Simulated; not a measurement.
FeAgO2:

```
CELL_PARAMETERS angstrom
1.51955 0.87731 6.19667
-1.51955 0.87731 6.19667
0.00000 -1.75463 6.19667
ATOMIC_POSITIONS crystal
Ag 0.00000 0.00000 0.00000
Fe 0.50000 0.50000 0.50000
O 0.88880 0.88880 0.88880
O 0.11120 0.11120 0.11120
```

* Program: an electronic-structure code
* Task: relaxation of cell and atoms
* Functional: PBEsol
* Potentials or basis: built-in PAW
* Cutoff: 420 eV (not typed: the program's choice for these potentials)
* k mesh: 10 × 10 × 10
* Occupations: fermi-dirac, width 0.05 eV
* Spin: collinear spin, ferromagnetic start
* Starting moments: [0.0, 3.0, 0.0, 0.0] μB

At the start: volume 12.39 Å³/atom.

Problem. Where does the relaxation end?

Solution. It ends after 12 steps and the volume is 10.79 Å³/atom (-12.9 %); space group R-3m (No. 166, to 0.05 Å); moment 1.04 μB per cell.

The path:
```tsv
step	energy change (eV)	largest force (eV/Å)	volume (Å³)
1	0.0000	0.0389	49.57
2	-0.0285	0.2212	48.39
3	-0.2730	1.4414	45.93
4	-0.3632	1.0447	40.55
5	-0.5131	0.3442	43.34
6	-0.5222	0.1336	43.13
7	-0.5245	0.0040	43.22
8	-0.5243	0.0025	43.27
9	-0.5244	0.0000	43.26
10	-0.5137	0.0022	43.26
11	-0.5143	0.0036	43.16
12	-0.5138	0.0033	43.16
```

Final structure:
```yaml
crystal:
  lattice:
    - [1.40656, 0.81208, 6.29725]
    - [-1.40656, 0.81208, 6.29725]
    - [0.00000, -1.62415, 6.29725]
  atoms:
    - { symbol: Ag, position: [0.00000, 0.00000, 0.00000] }
    - { symbol: Fe, position: [0.50000, 0.50000, 0.50000] }
    - { symbol: O, position: [0.88591, 0.88591, 0.88591] }
    - { symbol: O, position: [0.11409, 0.11409, 0.11409] }
```

Caveat: the plane-wave basis is chosen anew once the cell has moved, so the energies of steps on either side of that aren't comparable; the pressure holds a Pulay correction of +0.7 GPa for the finite cutoff; the volume moved by -13 % from the deposited cell, more than functionals usually miss; a cell with one magnetic atom can't hold antiferromagnetic order, which such compounds often take; the PAW data sets come from PBE, with cores solved anew for the run's functional, which leaves a small shift of forces and pressure.

Time and hardware: the PBEsol cell relaxation behind this (4 atoms in its input) needed 1.8 min of wall time on 2 threads of AMD EPYC 7R43 (Zen 3), with a peak memory of 0.6 GiB. The command was `dft run input.yaml --threads 2 --pin off --max-ram 5632MiB --backend cpu --events-out ev --progress --plain --runs-dir out`. The host was shared with other jobs. The program was a development build.
